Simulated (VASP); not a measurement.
# HfO2 (Fm-3m) in VASP: notebook

The runs below take HfO2 through band structure, with PBEsol, r2SCAN, TB-mBJ.

All numbers are computed with VASP 6.6.1; they aren't measurements. Logs are shortened: lines on timing, memory, paths and dates and some standing lists are left out, and cuts for length are marked.

## Step 1: The structure

It takes space group Fm-3m (No. 225, cubic). Conventional cell: a = 5.019 Å, b = 5.019 Å, c = 5.019 Å, α = 90.00°, β = 90.00°, γ = 90.00°. Hf (site symmetry m-3m) has 8 O at 2.17 Å as nearest neighbours. O (site symmetry -43m) is surrounded by 4 Hf at 2.17 Å.

Measurements of this composition are mostly on another form, of space group No. 14.

## Step 2: Band structure, PBEsol

POSCAR

```
HfO2
1.0
    0.0000000000      2.5093900000      2.5093900000
    2.5093900000      0.0000000000      2.5093900000
    2.5093900000      2.5093900000      0.0000000000
Hf O
1 2
Direct
    0.0000000000      0.0000000000      0.0000000000
    0.7500000000      0.7500000000      0.7500000000
    0.2500000000      0.2500000000      0.2500000000
```

INCAR.step1

```
PREC     = Accurate       # precision mode
ENCUT    = 520            # plane-wave cutoff, eV
EDIFF    = 1E-6           # SCF threshold, eV
ISMEAR   = 0              # smearing method
SIGMA    = 0.02           # smearing width, eV
LREAL    = False          # projectors in reciprocal space
LASPH    = True           # aspherical terms in the spheres
NELM     = 80             # most SCF steps
ALGO     = Fast           # electronic algorithm
ISIF     = 2              # what is computed and relaxed
LWAVE    = False          # write WAVECAR
LCHARG   = True           # write CHGCAR
LMAXMIX  = 4              # l up to which the mixer works
GGA      = PS             # functional
NBANDS   = 18             # bands
```

KPOINTS.step1

```
Automatic mesh
0
Gamma
  8 8 8
```

INCAR.step2

```
PREC     = Accurate       # precision mode
ENCUT    = 520            # plane-wave cutoff, eV
EDIFF    = 1E-6           # SCF threshold, eV
ISMEAR   = 0              # smearing method
SIGMA    = 0.05           # smearing width, eV
LREAL    = False          # projectors in reciprocal space
LASPH    = True           # aspherical terms in the spheres
NELM     = 80             # most SCF steps
ALGO     = Fast           # electronic algorithm
ISIF     = 2              # what is computed and relaxed
LWAVE    = False          # write WAVECAR
LCHARG   = False          # write CHGCAR
LMAXMIX  = 4              # l up to which the mixer works
GGA      = PS             # functional
NBANDS   = 18             # bands
ICHARG   = 11             # starting density
```

KPOINTS.step2

```
path GXWKGLUWLK,UX
15
line-mode
reciprocal
 0.0000000000  0.0000000000  0.0000000000  G
 0.5000000000  0.0000000000  0.5000000000  X

 0.5000000000  0.0000000000  0.5000000000  X
 0.5000000000  0.2500000000  0.7500000000  W

 0.5000000000  0.2500000000  0.7500000000  W
 0.3750000000  0.3750000000  0.7500000000  K

 0.3750000000  0.3750000000  0.7500000000  K
 0.0000000000  0.0000000000  0.0000000000  G

 0.0000000000  0.0000000000  0.0000000000  G
 0.5000000000  0.5000000000  0.5000000000  L

 0.5000000000  0.5000000000  0.5000000000  L
 0.6250000000  0.2500000000  0.6250000000  U

 0.6250000000  0.2500000000  0.6250000000  U
 0.5000000000  0.2500000000  0.7500000000  W

 0.5000000000  0.2500000000  0.7500000000  W
 0.5000000000  0.5000000000  0.5000000000  L

 0.5000000000  0.5000000000  0.5000000000  L
 0.3750000000  0.3750000000  0.7500000000  K

 0.6250000000  0.2500000000  0.6250000000  U
 0.5000000000  0.0000000000  0.5000000000  X
```

Potentials or basis: VASP PAW PBE potentials, release 64 (Hf_pv, O).

Started as:

```sh
$ cat potpaw_PBE.64/Hf_pv/POTCAR potpaw_PBE.64/O/POTCAR > POTCAR
$ cp INCAR.step1 INCAR
$ cp KPOINTS.step1 KPOINTS
$ mpirun -np 1 vasp_std > vasp.out
$ cp INCAR.step2 INCAR
$ cp KPOINTS.step2 KPOINTS
$ mpirun -np 1 vasp_std > vasp.out
```

OUTCAR:

```text
PREC = Accurate
   ENCUT = 520
   EDIFF = 1E-6
   ISMEAR = 0
   LREAL = False
   LASPH = True
   NELM = 80
   ISIF = 2
   GGA = PS
   ICHARG = 11

 ion  position               nearest neighbor table
   1  0.000  0.000  0.000-   2 2.17   2 2.17   2 2.17   2 2.17   3 2.17   3 2.17   3 2.17   3 2.17

   2  0.750  0.750  0.750-   1 2.17   1 2.17   1 2.17   1 2.17
   3  0.250  0.250  0.250-   1 2.17   1 2.17   1 2.17   1 2.17

  LATTYP: Found a face centered cubic cell.
 ALAT       =     5.0187800000

  Lattice vectors:

 A1 = (   0.0000000000,   2.5093900000,   2.5093900000)
 A2 = (   2.5093900000,   0.0000000000,   2.5093900000)
 A3 = (   2.5093900000,   2.5093900000,   0.0000000000)

Analysis of symmetry for initial positions (statically):
=====================================================================
 Subroutine PRICEL returns:
 Original cell was already a primitive cell.

 Routine SETGRP: Setting up the symmetry group for a
 face centered cubic supercell.

 Subroutine GETGRP returns: Found 48 space group operations
 (whereof 48 operations were pure point group operations)
 out of a pool of 48 trial point group operations.

The static configuration has the point symmetry O_h .

Analysis of symmetry for dynamics (positions and initial velocities):
=====================================================================
 Subroutine PRICEL returns:
 Original cell was already a primitive cell.

 Routine SETGRP: Setting up the symmetry group for a
 face centered cubic supercell.

 Subroutine GETGRP returns: Found 48 space group operations
 (whereof 48 operations were pure point group operations)
 out of a pool of 48 trial point group operations.

The dynamic configuration has the point symmetry O_h .

 Subroutine INISYM returns: Found 48 space group operations
 (whereof 48 operations are pure point group operations),
 and found     1 'primitive' translations

----------------------------------------------------------------------------------------

                                     Primitive cell

  volume of cell :      31.6034

  direct lattice vectors                    reciprocal lattice vectors
     0.000000000  2.509390000  2.509390000    -0.199251611  0.199251611  0.199251611
     2.509390000  0.000000000  2.509390000     0.199251611 -0.199251611  0.199251611
     2.509390000  2.509390000  0.000000000     0.199251611  0.199251611 -0.199251611

  length of vectors
     3.548813371  3.548813371  3.548813371     0.345113914  0.345113914  0.345113914

  position of ions in fractional coordinates (direct lattice)
     0.000000000  0.000000000  0.000000000
     0.750000000  0.750000000  0.750000000
     0.250000000  0.250000000  0.250000000

  ion indices of the primitive-cell ions
   primitive index   ion index
                 1           1
                 2           2
                 3           3

----------------------------------------------------------------------------------------

 KPOINTS: path GXWKGLUWLK,UX

Interpolating k-points between supplied coordinates.

 Line segments in fractional coordinates (reciprocal lattice):
    0.000000  0.000000  0.000000  ...  0.500000  0.000000  0.500000
    0.500000  0.000000  0.500000  ...  0.500000  0.250000  0.750000
    0.500000  0.250000  0.750000  ...  0.375000  0.375000  0.750000
    0.375000  0.375000  0.750000  ...  0.000000  0.000000  0.000000
    0.000000  0.000000  0.000000  ...  0.500000  0.500000  0.500000
    0.500000  0.500000  0.500000  ...  0.625000  0.250000  0.625000
    0.625000  0.250000  0.625000  ...  0.500000  0.250000  0.750000
    0.500000  0.250000  0.750000  ...  0.500000  0.500000  0.500000
    0.500000  0.500000  0.500000  ...  0.375000  0.375000  0.750000
    0.625000  0.250000  0.625000  ...  0.500000  0.000000  0.500000

 Generated    15 points on each line segment, for a total of    150 k-points:

 Following reciprocal coordinates:
            Coordinates               Weight
  0.000000  0.000000  0.000000      0.006667
  0.035714  0.000000  0.035714      0.006667
  0.071429  0.000000  0.071429      0.006667
  0.107143  0.000000  0.107143      0.006667
  0.142857  0.000000  0.142857      0.006667
  0.178571  0.000000  0.178571      0.006667
[... 16 lines left out ...]
  0.500000  0.125000  0.625000      0.006667
  0.500000  0.142857  0.642857      0.006667
 [... further k-points ...]
   k-points           NKPTS =    150   k-points in BZ     NKDIM =    150   number of bands    NBANDS=     18
   number of dos      NEDOS =    301   number of ions     NIONS =      3
   total plane-waves  NPLWV =  21952
   dimension x,y,z NGX =    28 NGY =   28 NGZ =   28
   dimension x,y,z NGXF=    56 NGYF=   56 NGZF=   56
   ions per type =               1   2
   NGX,Y,Z   is equivalent  to a cutoff of  13.12, 13.12, 13.12 a.u.
   NGXF,Y,Z  is equivalent  to a cutoff of  26.23, 26.23, 26.23 a.u.
 SYSTEM =  unknown system
   PREC   = accura    normal or accurate (medium, high low for compatibility)
   ISTART =      0    job   : 0-new  1-cont  2-samecut
   ICHARG =     11    charge: 1-file 2-atom 10-const
   ISPIN  =      1    spin polarized calculation?
   LNONCOLLINEAR =      F non collinear calculations
   LSORBIT =      F    spin-orbit coupling
   LASPH  =      T    aspherical Exc in radial PAW
   ENCUT  =  520.0 eV  38.22 Ry    6.18 a.u.   6.60  6.60  6.60*2*pi/ulx,y,z
   NELM   =     80;   NELMIN=  2; NELMDL=  0     # of ELM steps
   EDIFF  = 0.1E-05   stopping-criterion for ELM
   LREAL  =      F    real-space projection
   EDIFFG = 0.1E-04   stopping-criterion for IOM
   NSW    =      0    number of steps for IOM
   IBRION =     -1    ionic relax: 0-MD 1-quasi-New 2-CG
   NFREE  =      0    steps in history (QN), initial steepest desc. (CG)
   ISIF   =      2    stress and relaxation
   ISYM   =      2    0-nonsym 1-usesym 2-fastsym
   POTIM  = 0.5000    time-step for ionic-motion
   TEBEG  =    0.0;   TEEND  =   0.0 temperature during run
   PSTRESS=    0.0 pullay stress
   NELECT =      22.0000    total number of electrons
   NUPDOWN=      -1.0000    fix difference up-down
   EMIN   =  10.00;   EMAX   =-10.00  energy-range for DOS
   EFERMI =   0.00;   METHOD = LEGACY
   ISMEAR =     0;   SIGMA  =   0.05  broadening in eV -4-tet -1-fermi 0-gaus
   EFERMI_NEDOS =   21; number of points for ismear=-14 and -15
   IALGO  =     68    algorithm
   IMIX   =      4    mixing-type and parameters
     AMIX     =   0.40;   BMIX     =  1.00
     AMIX_MAG =   1.60;   BMIX_MAG =  1.00
  volume/ion in A,a.u.               =      10.53        71.09
  Fermi-wavevector in a.u.,A,eV,Ry     =   1.450900  2.741804 28.641782  2.105112
  Thomas-Fermi vector in A             =   2.568459
   LORBIT       =      0    0 simple, 1 ext, 2 COOP (PROOUT), +10 PAW based schemes
   GGA     = PS    functional components
   LHFCALC =     F    Hartree Fock is set to
   AEXX    =    0.0000 exact exchange contribution
   IVDW    =     0    specifies the selected vdW correction
   LEPSILON=     F    determine dielectric tensor
   LRPA    =     F    only Hartree local field effects (RPA)
 non-spin polarized calculation
 RMM-DIIS sequential band-by-band and
 Gauss-broadening in eV      SIGMA  =   0.05
  energy-cutoff  :      520.00
  volume of cell :       31.60
 maximum number of plane-waves:       881
 NGX is ok and might be reduce to    28

 number of electron      21.9999997 magnetization

 Free energy of the ion-electron system (eV)
  ---------------------------------------------------
  ext. energy  EPLUGINS =         0.00000000
  ---------------------------------------------------
  free energy    TOTEN  =       -31.01570039 eV

  energy without entropy =      -31.01570039  energy(sigma->0) =      -31.01570039

 E-fermi :   4.6267     XC(G=0): -12.2683

 val. band max:        4.3956419017   @ k =   0.5000   0.0000   0.5000
 cond. band min:       8.1450411606   @ k =   0.5000   0.0000   0.5000
 fundamental gap:      3.7493992590
 Fermi energy:         4.6267258562

 k-point     1 :       0.0000    0.0000    0.0000
  band No.  band energies     occupation
      1     -25.0929      2.00000
      2     -25.0929      2.00000
      3     -25.0929      2.00000
      4     -14.4866      2.00000
      5     -11.2301      2.00000
      6      -1.1970      2.00000
[... 10 lines left out ...]
     17      15.2029      0.00000
     18      18.0897      0.00000

 k-point     2 :       0.0357    0.0000    0.0357
  band No.  band energies     occupation
      1     -25.1005      2.00000
      2     -25.0947      2.00000
      3     -25.0947      2.00000
      4     -14.4603      2.00000
      5     -11.2526      2.00000
      6      -1.1820      2.00000
[... 10 lines left out ...]
     17      15.1751      0.00000
     18      18.1129      0.00000

 k-point     3 :       0.0714    0.0000    0.0714
  band No.  band energies     occupation
      1     -25.1227      2.00000
      2     -25.1001      2.00000
      3     -25.1001      2.00000
      4     -14.3829      2.00000
      5     -11.3178      2.00000
      6      -1.1372      2.00000
[... 10 lines left out ...]
     17      15.0917      0.00000
     18      18.3507      0.00000

 k-point     4 :       0.1071    0.0000    0.1071
  band No.  band energies     occupation
      1     -25.1580      2.00000
      2     -25.1088      2.00000
      3     -25.1088      2.00000
      4     -14.2564      2.00000
      5     -11.4197      2.00000
      6      -1.0627      2.00000
[... 375 lines left out ...]
      4     -12.5713      2.00000
      5     -12.1533      2.00000
      6      -2.1005      2.00000
[... 10 lines left out ...]
     17      17.8968      0.00000
     18      18.3331      0.00000

 k-point    23 :       0.5000    0.1250    0.6250
  band No.  band energies     occupation
      1     -25.5743      2.00000
      2     -25.2970      2.00000
      3     -25.2385      2.00000
      4     -12.5504      2.00000
      5     -12.1725      2.00000
      6      -2.0046      2.00000
[... 10 lines left out ...]
     17      17.7677      0.00000
     18      18.2483      0.00000

 k-point    24 :       0.5000    0.1429    0.6429
  band No.  band energies     occupation
      1     -25.5584      2.00000
      2     -25.3139      2.00000
      3     -25.2388      2.00000
      4     -12.5271      2.00000
      5     -12.1940      2.00000
      6      -1.8958      2.00000
[... 10 lines left out ...]
     17      17.6631      0.00000
     18      18.1020      0.00000

 [... further k-points ...]

------------------------ aborting loop because EDIFF is reached ----------------------------------------

  FORCE on cell =-STRESS in cart. coord.  units (eV):
  Direction    XX          YY          ZZ          XY          YZ          ZX
  --------------------------------------------------------------------------------------
  -------------------------------------------------------------------------------------
  Total        2.0356076      2.0356076      2.0356076     -0.0000000      0.0000000      0.0000000
  in kB      103.1977353    103.1977353    103.1977353     -0.0000000      0.0000000      0.0000000
  external PRESSURE =     103.1977353 kB  Pullay stress =       0.0000000 kB

 VOLUME and BASIS-vectors are now :
 -----------------------------------------------------------------------------
  energy-cutoff  :      520.00
  volume of cell :       31.60
      direct lattice vectors                 reciprocal lattice vectors
     0.000000000  2.509390000  2.509390000    -0.199251611  0.199251611  0.199251611
     2.509390000  0.000000000  2.509390000     0.199251611 -0.199251611  0.199251611
     2.509390000  2.509390000  0.000000000     0.199251611  0.199251611 -0.199251611

 POSITION                                       TOTAL-FORCE (eV/Angst)
 -----------------------------------------------------------------------------------
      0.00000      0.00000      0.00000        -0.000000     -0.000000     -0.000000
      3.76408      3.76408      3.76408         0.000000     -0.000000      0.000000
      1.25469      1.25469      1.25469        -0.000000      0.000000     -0.000000
 -----------------------------------------------------------------------------------
    total drift:                               -0.000000     -0.000000      0.000000

  FREE ENERGIE OF THE ION-ELECTRON SYSTEM (eV)
  ---------------------------------------------------
  free  energy   TOTEN  =       -31.0157003885 eV

  energy  without entropy=      -31.0157003885  energy(sigma->0) =      -31.01570039
```

Run time: 74 s. Hardware: 1 thread of Intel Xeon Platinum 8259CL at 2.50GHz (Skylake/Cascade Lake), shared host; peak memory 0.21 GiB.

Results:

| Item | Value |
| --- | --- |
| Band gap on the k mesh | 3.75 eV, direct |
| Band gap along the path | 3.75 eV, direct |

Levels at the corners of the path, in eV from the valence-band top:
```
point  band 8  band 9  band 10  band 11  band 12  band 13  band 14  band 15
    Γ   -5.59   -0.63    -0.63    -0.63     3.85     3.85     5.89    10.81
    X   -3.57   -1.60    -1.60     0.00     3.75     5.59     6.88     8.40
    X   -3.57   -1.60    -1.60     0.00     3.75     5.59     6.88     8.40
    W   -2.65   -2.65    -1.45    -0.22     4.85     5.22     7.31     7.31
    W   -2.65   -2.65    -1.45    -0.22     4.85     5.22     7.31     7.31
    K   -3.47   -2.35    -1.35    -0.35     4.32     5.52     7.15     7.78
    K   -3.47   -2.35    -1.35    -0.35     4.32     5.52     7.15     7.78
    Γ   -5.59   -0.63    -0.63    -0.63     3.85     3.85     5.89    10.81
    Γ   -5.59   -0.63    -0.63    -0.63     3.85     3.85     5.89    10.81
    L   -3.13   -2.84    -1.89    -1.89     4.63     4.63     7.24     8.94
    L   -3.13   -2.84    -1.89    -1.89     4.63     4.63     7.24     8.94
    U   -3.47   -2.35    -1.35    -0.35     4.32     5.52     7.15     7.78
    U   -3.47   -2.35    -1.35    -0.35     4.32     5.52     7.15     7.78
    W   -2.65   -2.65    -1.45    -0.22     4.85     5.22     7.31     7.31
    W   -2.65   -2.65    -1.45    -0.22     4.85     5.22     7.31     7.31
    L   -3.13   -2.84    -1.89    -1.89     4.63     4.63     7.24     8.94
    L   -3.13   -2.84    -1.89    -1.89     4.63     4.63     7.24     8.94
    K   -3.47   -2.35    -1.35    -0.35     4.32     5.52     7.15     7.78
    U   -3.47   -2.35    -1.35    -0.35     4.32     5.52     7.15     7.78
    X   -3.57   -1.60    -1.60     0.00     3.75     5.59     6.88     8.40
```

Caveat: the log is that of the step along the path at fixed density, whose energy, stress, charges and moments have no meaning; the PAW data sets were made with another functional, which shifts forces and pressure a little; spin-orbit coupling is left out, which moves the levels of the heavy elements. A hybrid or GW would open this gap; PBEsol tends to underestimate it.

(Continued in part 2 of 2.)
